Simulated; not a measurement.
## InGa$_{3}$N$_{4}$: an elastic constant from a strain scan

Theory: DFT PBEsol, scalar-relativistic, plane waves, PAW. The runs took a 420 eV cutoff, a Γ-centred 12×12×4 mesh and Gaussian smearing (0.05 eV). No spin polarisation. Energies are free energies at this smearing, counted from the undisturbed cell; pressure is positive in compression.

Zero of the scan (relaxed at this level; it needn't be the usual structure):

```
In Ga N
1.0
     3.26399    0.00000    0.00000
    -1.63199    2.82670    0.00000
     0.00000    0.00000   10.71344
In Ga N
1 3 4
Direct
  0.00000 0.00000 0.99786
  0.66667 0.33333 0.25936
  0.66667 0.33333 0.73802
  0.00000 0.00000 0.49855
  0.66667 0.33333 0.07984
  0.66667 0.33333 0.55610
  0.00000 0.00000 0.31671
  0.00000 0.00000 0.79536
```

The cell is strained by ε times the Voigt pattern (0, 0, 0, 0, 0, 1) (xx, yy, zz, yz, xz, xy; engineering shear) with fractional coordinates fixed. The cell holds 8 atoms in V0 = 98.85 Å³. The stress column is τ = (1/V0) dE/dε, got from the stress tensor σ (compression positive) at each point as −det(1 + εP) σ : P(1 + εP)⁻¹, with P the pattern as a tensor.

| ε | ΔE (meV/atom) | τ (GPa) |
| --- | --- | --- |
| -0.0875 | 38.793 | -11.549 |
| -0.0750 | 28.465 | -9.876 |
| -0.0625 | 19.743 | -8.214 |
| -0.0500 | 12.637 | -6.561 |
| -0.0375 | 7.095 | -4.915 |
| -0.0250 | 3.153 | -3.273 |
| -0.0125 | 0.784 | -1.636 |
| 0.0000 | 0.000 | 0.000 |
| 0.0125 | 0.784 | 1.636 |
| 0.0250 | 3.153 | 3.273 |
| 0.0375 | 7.095 | 4.915 |
| 0.0500 | 12.637 | 6.561 |
| 0.0625 | 19.743 | 8.214 |
| 0.0750 | 28.465 | 9.876 |
| 0.0875 | 38.793 | 11.549 |
| 0.1000 | ? | ? |

Q: Which combination of elastic constants does this scan measure, and how large is it?

A: For small ε, τ = τ0 + Kε with K = pᵀCp, which for this pattern is C66 in the Cartesian frame shown. The parabola through τ at ε = -0.0125, 0 and 0.0125 has slope K = 131 GPa at zero. The energies per cell, E = NΔE, of the same two points give K = 2[E(ε₊)/ε₊ − E(ε₋)/ε₋]/[(ε₊ − ε₋)V0] = 130 GPa, in agreement. These are clamped-ion values.

Q: Predict the withheld row at ε = 0.1000 from the harmonic law, and compare.

A: ΔE = V0(τ0 ε + Kε²/2)/N = 50.467 meV/atom and τ = 13.09 GPa. The calculation gives 50.734 meV/atom and 13.23 GPa, a miss of 0.5 % of the harmonic energy, so the harmonic law still holds here.

Forces appear on the atoms along this scan, and letting them relax would lower the energy and soften the response.

Run times: 9 of the runs behind this (PBEsol single point; inputs of 8 atoms) needed 19 to 22 s of wall time each (median 20 s), on 2 threads of AMD EPYC 9R45 (Zen 5) or Arm Neoverse V1. Launch command: `dft run input.yaml --threads 2 --pin off --max-ram 5120MiB --backend cpu --events-out ev --progress --plain --runs-dir out`. The hosts were shared, so the times are rough. The program was a development build.
